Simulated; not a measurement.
# TePb (Fm-3m): notebook, part 2 of 2

Earlier steps stand in the parts before.

## (3) Band structure, revPBE

Contents of input.yaml:

```yaml
crystal:
  lattice:
    - [0.0, 3.231, 3.231]
    - [3.231, 0.0, 3.231]
    - [3.231, 3.231, 0.0]
  atoms:
    - { symbol: Pb, position: [0.0, 0.0, 0.0] }
    - { symbol: Te, position: [0.5, 0.5, 0.5] }
hamiltonian:
  xc: revpbe
  pseudopotentials: { kind: paw }
kpoints:
  mp_grid: { grid: [7, 7, 7] }
  band_path:
    path:
      - [[0.0, 0.0, 0.0], [0.5, 0.0, 0.5], [0.5, 0.25, 0.75], [0.375, 0.375, 0.75], [0.0, 0.0, 0.0], [0.5, 0.5, 0.5], [0.625, 0.25, 0.625], [0.5, 0.25, 0.75], [0.5, 0.5, 0.5], [0.375, 0.375, 0.75]]
      - [[0.625, 0.25, 0.625], [0.5, 0.0, 0.5]]
    npoints: 14
scf:
  occupations: { method: fermi_dirac, width: 0.05 }
  n_extra_bands: 6
output:
  forces: true
  stress: true
  eigenvalues: true
  fatbands: true
```

Potentials or basis: built-in PAW.

Launch:

```console
$ dft run input.yaml --threads 2 --pin off --max-ram 5120MiB --backend cpu --events-out ev --progress --plain --runs-dir out
```

Run time: 3.9 s. Hardware: 2 threads of Arm Neoverse V2, shared host; peak memory 0.37 GiB.

The run converged. Its results:

| Quantity | Value |
| --- | --- |
| Free energy | -18904.3428 eV |
| Pressure | 3.2 GPa |
| Band gap along the path | 0.78 eV, direct |

Levels at the corners of the path, in eV from the Fermi level:
```csv
point,band 12,band 13,band 14,band 15,band 16,band 17,band 18,band 19
Γ,-6.00,-1.79,-1.79,-1.79,3.67,3.67,3.67,5.40
X,-7.70,-4.92,-3.24,-3.24,2.90,5.06,5.06,6.30
W,-8.39,-4.21,-4.21,-0.80,1.27,4.82,4.82,6.45
K,-8.37,-4.54,-2.74,-2.51,3.17,3.37,4.74,5.54
Γ,-6.00,-1.79,-1.79,-1.79,3.67,3.67,3.67,5.40
L,-9.00,-1.34,-1.34,-0.43,0.35,0.86,0.86,8.02
U,-8.37,-4.54,-2.74,-2.51,3.17,3.37,4.74,5.54
W,-8.39,-4.21,-4.21,-0.80,1.27,4.82,4.82,6.45
L,-9.00,-1.34,-1.34,-0.43,0.35,0.86,0.86,8.02
K,-8.37,-4.54,-2.74,-2.51,3.17,3.37,4.74,5.54
U,-8.37,-4.54,-2.74,-2.51,3.17,3.37,4.74,5.54
X,-7.70,-4.92,-3.24,-3.24,2.90,5.06,5.06,6.30
```

Caveat: this odd mesh misses L, where the gap lies, so gap, dielectric constants and Born charges aren't listed; spin-orbit coupling is left out, which moves the levels of the heavy elements; the PAW data sets come from PBE, with cores solved anew for the run's functional, which leaves a small shift of forces and pressure.

## (4) Single point, BLYP, 31.71 Å³/atom (volume scaled by 0.94)

Contents of input.yaml:

```yaml
crystal:
  lattice:
    - [0.0, 3.1650427173, 3.1650427173]
    - [3.1650427173, 0.0, 3.1650427173]
    - [3.1650427173, 3.1650427173, 0.0]
  atoms:
    - { symbol: Pb, position: [0.0, 0.0, 0.0] }
    - { symbol: Te, position: [0.5, 0.5, 0.5] }
hamiltonian:
  xc: blyp
  pseudopotentials: { kind: paw }
kpoints:
  mp_grid: { grid: [7, 7, 7] }
scf:
  occupations: { method: fermi_dirac, width: 0.05 }
output:
  forces: true
  stress: true
  eigenvalues: true
```

Launch:

```console
$ dft run input.yaml --threads 2 --pin off --max-ram 5120MiB --backend cpu --events-out ev --progress --plain --runs-dir out
```

Run time: 0.83 s. Hardware: 2 threads of Arm Neoverse V2, shared host; peak memory 0.33 GiB.

It converged, with:

```yaml
Free_energy: -18932.4733 eV
Pressure: 9.2 GPa
```

Caveat: this odd mesh misses L, where the gap lies, so gap, dielectric constants and Born charges aren't listed; the PAW data sets come from PBE, with cores solved anew for the run's functional, which leaves a small shift of forces and pressure.

## (5) Single point, BLYP, 32.38 Å³/atom (volume scaled by 0.96)

input.yaml, as its differences from that of step 4:

```diff
@@ -2,5 +2,5 @@
   lattice:
-    - [0.0, 3.1650427173, 3.1650427173]
-    - [3.1650427173, 0.0, 3.1650427173]
-    - [3.1650427173, 3.1650427173, 0.0]
+    - [0.0, 3.1873324849, 3.1873324849]
+    - [3.1873324849, 0.0, 3.1873324849]
+    - [3.1873324849, 3.1873324849, 0.0]
   atoms:
```

Launch:

```console
$ dft run input.yaml --threads 2 --pin off --max-ram 5120MiB --backend cpu --events-out ev --progress --plain --runs-dir out
```

Wall time 0.83 s (2 threads of Arm Neoverse V2, shared host); peak memory 0.33 GiB.

It converged, with:

- Free energy: -18932.5444 eV
- Pressure: 7.7 GPa

Caveat: this odd mesh misses L, where the gap lies, so gap, dielectric constants and Born charges aren't listed; the PAW data sets come from PBE, with cores solved anew for the run's functional, which leaves a small shift of forces and pressure.

## (6) Single point, BLYP, 33.05 Å³/atom (volume scaled by 0.98)

input.yaml, as its differences from that of step 5:

```diff
@@ -2,5 +2,5 @@
   lattice:
-    - [0.0, 3.1873324849, 3.1873324849]
-    - [3.1873324849, 0.0, 3.1873324849]
-    - [3.1873324849, 3.1873324849, 0.0]
+    - [0.0, 3.2093147829, 3.2093147829]
+    - [3.2093147829, 0.0, 3.2093147829]
+    - [3.2093147829, 3.2093147829, 0.0]
   atoms:
```

Potentials or basis: built-in PAW.

Launch:

```console
$ dft run input.yaml --threads 2 --pin off --max-ram 5120MiB --backend cpu --events-out ev --progress --plain --runs-dir out
```

Wall time 0.83 s (2 threads of Arm Neoverse V2, shared host); peak memory 0.33 GiB.

The run converged. Its results:

* Free energy: -18932.6042 eV
* Pressure: 6.5 GPa

Caveat: this odd mesh misses L, where the gap lies, so gap, dielectric constants and Born charges aren't listed; the PAW data sets come from PBE, with cores solved anew for the run's functional, which leaves a small shift of forces and pressure.

## (7) Single point, BLYP, 33.73 Å³/atom

input.yaml, as its differences from that of step 6:

```diff
@@ -2,5 +2,5 @@
   lattice:
-    - [0.0, 3.2093147829, 3.2093147829]
-    - [3.2093147829, 0.0, 3.2093147829]
-    - [3.2093147829, 3.2093147829, 0.0]
+    - [0.0, 3.231, 3.231]
+    - [3.231, 0.0, 3.231]
+    - [3.231, 3.231, 0.0]
   atoms:
```

Launch:

```console
$ dft run input.yaml --threads 2 --pin off --max-ram 5120MiB --backend cpu --events-out ev --progress --plain --runs-dir out
```

Run time: 0.84 s. Hardware: 2 threads of Arm Neoverse V2, shared host; peak memory 0.33 GiB.

It converged, with:

```yaml
Free_energy: -18932.6538 eV
Pressure: 5.3 GPa
```

Caveat: this odd mesh misses L, where the gap lies, so gap, dielectric constants and Born charges aren't listed; the PAW data sets come from PBE, with cores solved anew for the run's functional, which leaves a small shift of forces and pressure.

## (8) Single point, BLYP, 34.40 Å³/atom (volume scaled by 1.02)

input.yaml, as its differences from that of step 7:

```diff
@@ -2,5 +2,5 @@
   lattice:
-    - [0.0, 3.231, 3.231]
-    - [3.231, 0.0, 3.231]
-    - [3.231, 3.231, 0.0]
+    - [0.0, 3.2523979746, 3.2523979746]
+    - [3.2523979746, 0.0, 3.2523979746]
+    - [3.2523979746, 3.2523979746, 0.0]
   atoms:
```

Launch:

```console
$ dft run input.yaml --threads 2 --pin off --max-ram 5120MiB --backend cpu --events-out ev --progress --plain --runs-dir out
```

It took 0.9 s on 2 threads of Arm Neoverse V2, shared host; peak memory 0.33 GiB.

It converged, with:

- Free energy: -18932.6941 eV
- Pressure: 4.3 GPa

Caveat: this odd mesh misses L, where the gap lies, so gap, dielectric constants and Born charges aren't listed; the PAW data sets come from PBE, with cores solved anew for the run's functional, which leaves a small shift of forces and pressure.

## (9) Single point, BLYP, 35.08 Å³/atom (volume scaled by 1.04)

input.yaml, as its differences from that of step 8:

```diff
@@ -2,5 +2,5 @@
   lattice:
-    - [0.0, 3.2523979746, 3.2523979746]
-    - [3.2523979746, 0.0, 3.2523979746]
-    - [3.2523979746, 3.2523979746, 0.0]
+    - [0.0, 3.2735180337, 3.2735180337]
+    - [3.2735180337, 0.0, 3.2735180337]
+    - [3.2735180337, 3.2735180337, 0.0]
   atoms:
```

Potentials or basis: built-in PAW.

Launch:

```console
$ dft run input.yaml --threads 2 --pin off --max-ram 5120MiB --backend cpu --events-out ev --progress --plain --runs-dir out
```

It took 0.9 s on 2 threads of Arm Neoverse V2, shared host; peak memory 0.33 GiB.

The run converged. Its results:

| Quantity | Value |
| --- | --- |
| Free energy | -18932.7262 eV |
| Pressure | 3.3 GPa |

Caveat: this odd mesh misses L, where the gap lies, so gap, dielectric constants and Born charges aren't listed; the PAW data sets come from PBE, with cores solved anew for the run's functional, which leaves a small shift of forces and pressure.

## (10) Single point, BLYP, 35.75 Å³/atom (volume scaled by 1.06)

input.yaml, as its differences from that of step 9:

```diff
@@ -2,5 +2,5 @@
   lattice:
-    - [0.0, 3.2735180337, 3.2735180337]
-    - [3.2735180337, 0.0, 3.2735180337]
-    - [3.2735180337, 3.2735180337, 0.0]
+    - [0.0, 3.2943690292, 3.2943690292]
+    - [3.2943690292, 0.0, 3.2943690292]
+    - [3.2943690292, 3.2943690292, 0.0]
   atoms:
@@ -19 +19,5 @@
   eigenvalues: true
+  write_density: true
+  write_potential: true
+  elf: true
+  volumetric_format: npy
```

Launch:

```console
$ dft run input.yaml --threads 2 --pin off --max-ram 5120MiB --backend cpu --events-out ev --progress --plain --runs-dir out
```

Run time: 1.2 s. Hardware: 2 threads of Arm Neoverse V2, shared host; peak memory 0.34 GiB.

It converged, with:

| Item | Value |
| --- | --- |
| Free energy | -18932.7506 eV |
| Pressure | 2.5 GPa |

Caveat: this odd mesh misses L, where the gap lies, so gap, dielectric constants and Born charges aren't listed; the PAW data sets come from PBE, with cores solved anew for the run's functional, which leaves a small shift of forces and pressure.

## (11) Equation of state, BLYP

No new run: the results of the series are fitted here.

What came out:

- Equilibrium volume: 38.21 Å³/atom (rough: see the caveat)
- Bulk modulus: 32 GPa (rough)

Energy against volume, from the lowest point:
```
volume (Å³/atom)  energy (meV/atom)
          31.706             138.63
          32.380             103.08
          33.055              73.20
          33.730              48.41
          34.404              28.23
          35.079              12.23
          35.753               0.00
```

Caveat: the potentials were made for another functional, which shifts forces and pressure; this odd mesh misses L, where the gap lies, so gap, dielectric constants and Born charges aren't listed; the minimum lies near or beyond the end of the volumes run. Spin-orbit coupling is left out, which matters for the levels of Pb, Te.

## (12) Summary

| task | level | k mesh | smearing | atoms under strain | points for each segment of the path | pressure (GPa) |
| --- | --- | --- | --- | --- | --- | --- |
| elastic constants | PBEsol | 6 × 6 × 6 | fixed | relaxed | - | -0.4 |
| band structure | revPBE | 7 × 7 × 7 | fermi-dirac 0.05 eV | - | 14 | 3.2 |
| equation of state | BLYP | 7 × 7 × 7 | fermi-dirac 0.05 eV | - | - | - |

Alike in all rows: potentials or basis built-in PAW; no spin polarisation; cell as given; cutoff (eV) 420.

Caveats: the PAW data sets come from PBE, with cores solved anew for the run's functional, which leaves a small shift of forces and pressure (some runs); spin-orbit coupling is left out, which as a rule narrows the gap of such compounds by several tenths of an eV (some runs); spin-orbit coupling is left out, which moves the levels of the heavy elements (some runs); the potentials were made for another functional, which shifts forces and pressure (some runs); the minimum lies near or beyond the end of the volumes run (some runs).

Absolute energies hang on the potentials; compare differences alone.

## (13) How close it comes

Step 2. Against the measured gap of TePb, 0.19 eV (direct; 4.2 K; a printed reference work, monograph), the calculated 0.66 eV is off by +0.47 eV. Spin-orbit coupling on Pb, Te is left out. The value is that of PBEsol on a finite k mesh, which can miss the band edges, without temperature or zero-point motion.

Step 3. Measured gap of TePb: 0.19 eV (direct; 4.2 K; a printed reference work, monograph). This calculation gives 0.78 eV (+0.59 eV). Spin-orbit coupling on Pb, Te is left out. The value is that of revPBE, without temperature or zero-point motion.
